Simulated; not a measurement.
VClO

Computed with an electronic-structure code (plane waves, PAW, 500 eV cutoff): r²SCAN, scalar-relativistic, collinear spin, Γ-centred 8×8×4 mesh, 0.05 eV Gaussian smearing. The datasets are the program's generated set soft_2.

```
V Cl O
1.0
     3.33104    0.00000    0.00000
     0.00000    3.74941    0.00000
     0.00000    0.00000    8.19716
V Cl O
2 2 2
Direct
  0.00000 0.50000 0.11234
  0.50000 0.00000 0.88766
  0.50000 0.50000 0.31899
  0.00000 0.00000 0.68101
  0.50000 0.50000 0.95831
  0.00000 0.00000 0.04169
```

The chain of runs began from a cell as deposited in COD, expanded in volume.

Magnetic state: ferromagnetic, site spin moments V 1.53 μB.

Cell and atoms are those of this level's equilibrium.

The cell has space group Pmmn (read at 0.01 Å). In it the stress is 0.00, 0.03, 0.00, 0.00, 0.00, 0.00 GPa and the largest force component 0.002 eV/Å. Each change below starts from this cell, without further relaxation. Stress is in GPa, positive in compression, in the order xx, yy, zz, yz, xz, xy; energies are counted from the cell above.

Task: What happens when atom 5 (O) is moved by 0.20 Å along x?

Result: The energy changes by 156.8 meV per cell, and the force on it along the shift is -1.820 eV/Å (−F/u = 9.10 eV/Å²). Stress: 1.00, -0.60, 0.57, 0.00, 1.74, 0.00. The gap on the mesh goes from 0.22 eV to 0.46 eV. Spin moments: V 1.50, 1.56 μB.
```tsv
atom	Fx (eV/Å)	Fy	Fz
V1	0.707	0.000	0.461
V2	0.329	0.000	0.170
Cl3	-0.049	0.000	-0.065
Cl4	0.005	0.000	0.006
O5	-1.820	0.000	-0.696
O6	0.829	0.000	0.125
```
In a harmonic crystal the energy would rise by −½F·u = ½ × 9.10 × 0.20² eV = 182.0 meV, close to the run's value; the rest is anharmonic or numerical.

The run wasn't fully tested for a lower electronic state. Site moments are of spin, integrated over atomic spheres. The structure is built of weakly bound layers, and this functional has no dispersion term, so their spacing and all that hangs on it (volume, the soft elastic constants, low modes, dielectric constants) are poorly given. The relaxed cell is 4 % larger in volume than the cell of this structure in the Crystallography Open Database (16.45 Å³/atom, 1975).

Timing: of two timed runs behind this (r2SCAN single point; inputs of 6 atoms), the shorter took 71 s of wall time and the longer 3.1 min, on 4 threads of Arm Neoverse V1. Launch command: `dft run input.yaml --threads 4 --pin off --max-ram 7168MiB --backend cpu --events-out ev --progress --plain --runs-dir out`. The hosts were shared, and the program was a development build.
